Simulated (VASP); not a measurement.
A run of VASP 6.6.1 is set up as follows.

File INCAR:

```
PREC = Accurate
ENCUT = 520
EDIFF = 1E-7
ISMEAR = -1
SIGMA = 0.0689
LREAL = Auto
LASPH = True
NELM = 100
ALGO = Fast
ISIF = 2
LWAVE = False
LCHARG = True
GGA = PS
LELF = True
LVHAR = True
NBANDS = 70
```

KPOINTS

```
Automatic mesh
0
Gamma
  2 2 2
  0.5 0.5 0.5
```

Contents of POSCAR:

```
BaS3
1.0
    0.0000000000      6.9979958292     -4.2439329096
    0.0000000000     -6.9979958292     -4.2439329096
   -6.9979958292      0.0000000000      4.2439329096
Ba S
4 12
Direct
    0.5011019463     -0.0110684076      0.5064595759
    0.0013538631      0.4984278948      0.5003842651
    0.4781143130      0.4781140272     -0.0009854250
   -0.0078112874     -0.0118474430      0.0052966593
    0.3072954604      0.5113155877      0.3203995908
    0.8601031562      0.0411212448      0.3425136365
    1.0091644315      0.6694543119      0.1889498125
    0.4935907351      0.1758090367      0.1929332387
    0.1708348847      0.1937677363      0.5143691262
    0.6114161737      0.6457808698      0.5024725773
    0.3600365011      0.8660358024      0.0165545969
    0.8766514546      0.3707860488      0.0167733738
    0.1887934049      0.0403686237      0.6524472308
    0.6946313484      0.5444975064      0.6938172183
    0.4941778038      0.8097170030      0.8418064463
    0.9999702220      0.3255348386      0.8315853770
```

Potentials or basis: VASP PAW PBE potentials, release 64 (Ba_sv, S).

Launch:

```sh
$ cat potpaw_PBE.64/Ba_sv/POTCAR potpaw_PBE.64/S/POTCAR > POTCAR
$ mpirun -np 1 vasp_std > vasp.out
```

Question: Predict the band gap on the k mesh.

Answer: 1.64 eV, indirect (least direct gap 1.72 eV).

Question: What does it give for the pressure?

Answer: -0.6 GPa.

Question: What does it give for the largest force?

Answer: 3.230 eV/Å.

Forces in eV/Å, atoms in the order of the input:
```
Ba  -0.131 -0.046 -0.341
Ba  -0.276 -0.253  0.087
Ba  -0.282 -0.077 -0.458
Ba  -0.421 -0.309 -0.348
S    0.125  0.203  0.327
S    0.743 -0.550  0.207
S   -0.486 -1.087 -0.412
S    0.027 -0.076  0.018
S    1.264 -1.073 -1.285
S    0.064  0.221 -0.942
S    0.099  0.195  0.009
S    0.650  0.440  0.613
S   -1.793  2.160  1.598
S    0.211  0.549  0.724
S    0.036 -0.391  0.043
S    0.172  0.093  0.160
```

Caveat: the PAW data sets were made with another functional, which shifts forces and pressure a little; spin-orbit coupling is left out, which moves the levels of the heavy elements. PBEsol gaps usually lie below the measured ones, often by a third to a half.

The PBEsol single point behind this (16 atoms in its input) needed 3 min of wall time on one MPI rank of Intel Xeon 6975P-C (Granite Rapids). The host was shared with other jobs, which can slow a run.
